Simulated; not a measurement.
Molecular dynamics on a 1×2×2 supercell (32 atoms) of SrNiF6 (R-3m), relaxed with r2SCAN. Forces come from PBEsol: a Langevin thermostat at fixed volume, 600 K, steps of 1.5 fs. Classical nuclei, no spin polarisation; a few dozen steps show the first response, not equilibrium.

```yaml
crystal:
  lattice:
    - [3.55259768, 2.0510932269, 2.2088012487]
    - [-7.1051953601, 4.1021864538, 4.4176024974]
    - [0.0, -8.2043729076, 4.4176024974]
  atoms:
    - { symbol: Sr, position: [0.5, 0.25, 0.25] }
    - { symbol: Ni, position: [0.0, 0.0, 0.0] }
    - { symbol: F, position: [0.7235812056, 0.3617906028, 0.0342584424] }
    - { symbol: F, position: [0.7235812056, 0.0342584424, 0.3617906028] }
    - { symbol: F, position: [0.2764187944, 0.4657415576, 0.1382093972] }
    - { symbol: F, position: [0.2764187944, 0.1382093972, 0.4657415576] }
    - { symbol: F, position: [0.9314831153, 0.1382093972, 0.1382093972] }
    - { symbol: F, position: [0.0685168847, 0.3617906028, 0.3617906028] }
    - { symbol: Sr, position: [0.5, 0.25, 0.75] }
    - { symbol: Ni, position: [0.0, 0.0, 0.5] }
    - { symbol: F, position: [0.7235812056, 0.3617906028, 0.5342584424] }
    - { symbol: F, position: [0.7235812056, 0.0342584424, 0.8617906028] }
    - { symbol: F, position: [0.2764187944, 0.4657415576, 0.6382093972] }
    - { symbol: F, position: [0.2764187944, 0.1382093972, 0.9657415576] }
    - { symbol: F, position: [0.9314831153, 0.1382093972, 0.6382093972] }
    - { symbol: F, position: [0.0685168847, 0.3617906028, 0.8617906028] }
    - { symbol: Sr, position: [0.5, 0.75, 0.25] }
    - { symbol: Ni, position: [0.0, 0.5, 0.0] }
    - { symbol: F, position: [0.7235812056, 0.8617906028, 0.0342584424] }
    - { symbol: F, position: [0.7235812056, 0.5342584424, 0.3617906028] }
    - { symbol: F, position: [0.2764187944, 0.9657415576, 0.1382093972] }
    - { symbol: F, position: [0.2764187944, 0.6382093972, 0.4657415576] }
    - { symbol: F, position: [0.9314831153, 0.6382093972, 0.1382093972] }
    - { symbol: F, position: [0.0685168847, 0.8617906028, 0.3617906028] }
    - { symbol: Sr, position: [0.5, 0.75, 0.75] }
    - { symbol: Ni, position: [0.0, 0.5, 0.5] }
    - { symbol: F, position: [0.7235812056, 0.8617906028, 0.5342584424] }
    - { symbol: F, position: [0.7235812056, 0.5342584424, 0.8617906028] }
    - { symbol: F, position: [0.2764187944, 0.9657415576, 0.6382093972] }
    - { symbol: F, position: [0.2764187944, 0.6382093972, 0.9657415576] }
    - { symbol: F, position: [0.9314831153, 0.6382093972, 0.6382093972] }
    - { symbol: F, position: [0.0685168847, 0.8617906028, 0.8617906028] }
kpoints:
  mp_grid: { grid: [4, 2, 2] }
hamiltonian:
  xc: pbesol
scf:
  occupations: { method: fermi_dirac, width: 0.052 }
md:
  ensemble: nvt_langevin
  temperature: 600
  timestep: 1.5
  n_steps: 20
  initial_velocities: maxwell_boltzmann
  seed: 5494
```

Run as `dft run input.yaml --threads 4 --pin off --max-ram 4608MiB --backend cpu --events-out ev --progress --plain --runs-dir out`. It ended after 7.6 min on 4 threads of Arm Neoverse N1, with other jobs on the host, load about 0.8 per core; peak host memory 2.1 GiB.

| step | t (fs) | T (K) | free energy F from step 0 (meV/atom) | kinetic energy (meV/atom) | largest force (eV/Å) |
| --- | --- | --- | --- | --- | --- |
| 0 | 0 | 581 | 0.0 | 75.1 | 0.15 |
| 1 | 1.5 | 563 | 0.7 | 72.8 | 0.55 |
| 2 | 3 | 518 | 2.8 | 67.0 | 1.04 |
| 3 | 4.5 | 491 | 6.0 | 63.4 | 1.43 |
| 4 | 6 | 451 | 9.9 | 58.3 | 1.72 |
| 5 | 7.5 | 433 | 14.3 | 56.0 | 1.95 |
| 6 | 9 | 422 | 19.0 | 54.6 | 2.12 |
| 7 | 10.5 | 371 | 23.8 | 47.9 | 2.25 |
| 8 | 12 | 353 | 28.6 | 45.7 | 2.38 |
| 9 | 13.5 | 354 | 33.3 | 45.7 | 2.47 |
| 10 | 15 | 322 | 37.6 | 41.7 | 2.53 |
| 11 | 16.5 | 289 | 41.1 | 37.3 | 2.56 |

The temperature goes from 581 K to 289 K in 16.5 fs. The thermostat hasn't had time to restore it. The atoms start on their lattice sites with kinetic energy alone, so much of it first passes into potential energy. By the last step the atoms have moved 0.11 Å in the root mean square, the drift of the whole cell taken out, 0.24 Å at most. The job's limit cut the run after 11 of 20 steps.

Positions (Å) and forces (eV/Å) at step 11:
```
Sr  -0.064   0.026   3.309     0.357  -0.143  -0.296
Ni  -0.043   0.031  -0.025     1.635  -1.551   1.211
F    0.020   2.617   3.278    -0.218   1.013   0.804
F    2.376  -1.415   3.318    -0.647   0.880  -0.201
F   -2.316   1.333   3.297    -0.568   0.082   0.055
F    0.010  -2.644   3.298    -0.268   0.142   0.262
F    2.377   1.280   3.315    -0.272   0.590  -0.049
F   -2.287  -1.314   3.292    -0.567  -0.325   0.287
Sr   0.026  -4.071   5.521    -0.120  -0.043   0.220
Ni  -0.034  -4.064   2.273     1.187  -1.637  -1.366
F    0.081  -1.479   5.521    -0.321   0.849   0.344
F    2.317  -5.394   5.477     0.365  -0.355   0.458
F   -2.324  -2.732   5.397     0.592  -0.317   0.772
F    0.040  -6.722   5.514    -0.109  -0.838  -0.618
F    2.277  -2.823   5.428    -0.255   0.420   0.620
F   -2.251  -5.596   5.686     0.137   0.831  -0.970
Sr  -3.488   2.035   5.520    -0.272   0.168   0.211
Ni  -3.579   2.026   2.217     0.320   0.472   0.839
F   -3.649   4.603   5.690     0.110   1.320  -0.304
F   -1.184   0.728   5.493    -0.359  -0.161  -0.071
F   -5.824   3.311   5.448    -1.120   0.878  -0.343
F   -3.627  -0.677   5.400     0.316   1.347   0.917
F   -1.266   3.436   5.475    -0.281  -0.365   0.410
F   -5.842   0.711   5.591    -0.413  -0.342   0.517
Sr  -3.520  -2.056   7.728    -0.145   0.109   0.155
Ni  -3.542  -2.040   4.377    -0.351  -1.568  -0.836
F   -3.653   0.649   7.766     0.588   0.072   0.340
F   -1.284  -3.366   7.856     0.376  -0.172  -0.595
F   -6.009  -0.718   7.905     0.079   0.178  -0.862
F   -3.636  -4.604   7.745     0.435  -1.730  -0.766
F   -1.221  -0.687   7.797     0.461   0.166  -1.004
F   -5.838  -3.446   7.765    -0.672   0.032  -0.139
```
